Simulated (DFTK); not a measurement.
Pa:

```
Pa
1.0
    -1.96250    1.96250    1.61900
     1.96250   -1.96250    1.61900
     1.96250    1.96250   -1.61900
Pa
1
Direct
  0.00000 0.00000 0.00000
```

```yaml
Program: DFTK 0.8.2
Task: single point
Functional: PBE
Potentials_or_basis: in-house norm-conserving set (PBE, scalar relativistic)
Cutoff: 1116 eV
k_mesh: 11 × 11 × 11
Occupations: fermi-dirac, width 0.05 eV
Spin: no spin polarisation
```

On this cell: pressure -0.8 GPa; band gap on the k mesh none (metal or under the smearing width).

The same run follows on a disturbed copy (cell strained at random at fixed volume):

```xyz
1
Lattice="-1.9488 1.8970 1.5739 1.9781 -1.9804 1.7104 1.9455 1.9771 -1.6749" Properties=species:S:1:pos:R:3 pbc="T T T"
Pa   -0.0725   -0.0498   -0.0540
```

**Question.** What changes?

**Answer.** The energy (extrapolated to zero smearing) moves by +24.0 meV/atom; pressure -0.6 GPa; band gap on the k mesh none (metal or under the smearing width).

Stress tensor (GPa, compression positive):
```
 1.83 -0.13 -1.35
-0.13  0.81  3.28
-1.35  3.28 -4.41
```

Caveats: spin-orbit coupling is left out, which moves the levels of the heavy elements.

Timing: of two timed runs behind this (PBE single point), the shorter needed 5.7 min of wall time and the longer 39 min, on one thread of AMD EPYC 7B13 (Zen 3) or Intel Xeon 6975P-C (Granite Rapids). Launch command: `julia --threads=1 run.jl`. The hosts were shared, so the times are rough.
